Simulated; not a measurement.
The system is Ti3InC.

```
In Ti C
1.0
     4.23556    0.00000    0.00000
     0.00000    4.23556    0.00000
     0.00000    0.00000    4.23556
In Ti C
1 3 1
Direct
  0.00000 0.00000 0.00000
  0.00000 0.50000 0.50000
  0.50000 0.00000 0.50000
  0.50000 0.50000 0.00000
  0.50000 0.50000 0.50000
```

The cell comes from a database or a generator and needn't be the stable form of this composition.

- Program: an electronic-structure code
- Task: relaxation of cell and atoms
- Functional: BLYP
- Potentials or basis: built-in PAW
- Cutoff: 420 eV (not typed: the program's choice for these potentials)
- k mesh: 6 × 6 × 6
- Occupations: fermi-dirac, width 0.05 eV
- Spin: no spin polarisation

At the start: volume 15.20 Å³/atom.

Q: Where does the relaxation end?

A: It ends after 5 steps and the volume is 15.83 Å³/atom (+4.1 %); space group Pm-3m (No. 221, to 0.05 Å).

Step by step:
```
step  energy change (eV)  largest force (eV/Å)  volume (Å³)
   1              0.0000                0.0000        75.99
   2             -0.0506                0.0000        79.93
   3             -0.0545                0.0000        79.18
   4             -0.0545                0.0000        79.13
   5             -0.0569                0.0000        79.13
```

Final structure:
```
In Ti C
1.0
     4.29319    0.00000    0.00000
     0.00000    4.29319    0.00000
     0.00000    0.00000    4.29319
In Ti C
1 3 1
Direct
  0.00000 0.00000 0.00000
  0.00000 0.50000 0.50000
  0.50000 0.00000 0.50000
  0.50000 0.50000 0.00000
  0.50000 0.50000 0.50000
```

Caveat: the plane-wave basis is chosen anew once the cell has moved, so the energies of steps on either side of that aren't comparable; the PAW data sets come from PBE, with cores solved anew for the run's functional, which leaves a small shift of forces and pressure.

Run time: the BLYP cell relaxation behind this (5 atoms in its input) took 11 s of wall time on 2 threads of Arm Neoverse V1, with a peak memory of 0.39 GiB. The command was `dft run input.yaml --threads 2 --pin off --max-ram 5632MiB --backend cpu --events-out ev --progress --plain --runs-dir out`. The host was shared, and the program was a development build.
